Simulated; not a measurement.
The system is InAg3.

```
In Ag
1.0
     4.14400    0.00000    0.00000
     0.00000    4.14400    0.00000
     0.00000    0.00000    4.14400
In Ag
1 3
Cartesian
  0.0000 0.0000 0.0000
  2.0720 2.0720 0.0000
  2.0720 0.0000 2.0720
  0.0000 2.0720 2.0720
```

Base run:

* Program: an electronic-structure code
* Functional: LDA
* Potentials or basis: all-electron LAPW, scalar-relativistic
* Cutoff: 216 eV
* Density cutoff: 862 eV
* Basis error allowed: 0.002 eV/atom
* k mesh: 7 × 7 × 7
* Occupations: fermi-dirac, width 0.05 eV
* Spin: no spin polarisation

Its results: pressure -4.6 GPa.

Q: The run is repeated on the same cell with these changes: functional from LDA to PBEsol. What comes out?

A: Pressure -0.4 GPa.

PBEsol binds less tightly than LDA, so the same cell stands under more pressure.

Not every run made on this cell is shown here.

Wall times with 4 atoms in the input: LDA band structure, 29 s; PBEsol band structure, 29 s. They ran on 2 threads of Arm Neoverse N1. Each time covers all that its run computed. The hosts were shared, so the times are rough. The program was a development build.
